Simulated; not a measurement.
Stoichiometric slabs of NbAs2 (C2/m (No. 12)), cut along different planes. They are 11 to 13 Å thick, cut from the relaxed bulk and then relaxed; γ is the mean of both faces, φ the top face's.

```cif
data_structure
_symmetry_space_group_name_H-M 'C2/m'
_symmetry_Int_Tables_number 12
_cell_length_a 9.4348
_cell_length_b 3.4105
_cell_length_c 7.8678
_cell_angle_alpha 90.000
_cell_angle_beta 119.402
_cell_angle_gamma 90.000
_cell_volume 220.56
loop_
_atom_site_label
_atom_site_type_symbol
_atom_site_symmetry_multiplicity
_atom_site_Wyckoff_symbol
_atom_site_fract_x
_atom_site_fract_y
_atom_site_fract_z
_atom_site_occupancy
Nb1 Nb 4 i 0.65684 0.50000 0.19583 1
As1 As 4 i 0.90519 0.50000 0.10682 1
As2 As 4 i 0.85857 0.00000 0.47149 1
```

Level of theory: DFT PBE, scalar-relativistic, plane waves, PAW. Cutoff 420 eV, k spacing 0.19 to 0.25 Å⁻¹, dipole correction; spin where the bulk is magnetic.

```json
{"slab": "(001), As/As", "cell (Å²)": "16.1", "γ as cut (J/m²)": "1.68", "γ relaxed (J/m²)": "1.38", "φ (eV)": "4.87"}
{"slab": "(100), NbAs/NbAs", "cell (Å²)": "26.8", "γ as cut (J/m²)": "1.92", "γ relaxed (J/m²)": "1.73", "φ (eV)": "3.90"}
{"slab": "(100), As/NbAs", "cell (Å²)": "26.8", "γ as cut (J/m²)": "1.97", "γ relaxed (J/m²)": "1.73", "φ (eV)": "4.87"}
```

Task: Estimate γ for (001), Nb/As (cell 16.1 Å², bulk gap 0.0 eV).

Result: 1.93 J/m² as cut and 1.40 J/m² relaxed, number 2 from the lowest of the 4.

Task: Which of these faces must appear on a crystal's equilibrium shape?

Result: By Wulff's rule each face lies at a distance from the centre in proportion to its γ, so the lowest, (001), As/As at 1.38 J/m², lies nearest and is sure to appear among those computed; areas also depend on angles and on how many equivalent faces there are.

Where a slab's two faces differ, γ is their mean, each face has its own, which moves with the chemical potentials, and such polar cuts usually reconstruct, which these small cells can't show; the order above holds for the means.

Time and hardware: 12 of the runs behind this took 4.8 s to 62 min of wall time each (median 4.2 min), on 1 to 2 threads of various Arm Neoverse and Intel Xeon processors (where recorded). Of these: PBE single point (6 runs, 6 to 18 atoms), 34 s to 5.1 min each; PBE relaxation (4 runs, 12 to 18 atoms), 19 to 62 min each. Launch command of the longest: `dft run input.yaml --threads 1 --pin off --max-ram 2560MiB --backend cpu --events-out ev --progress --plain --runs-dir out`. The times give a sense of scale, and aren't a controlled comparison. Some hosts were shared with other jobs. The program was a development build.
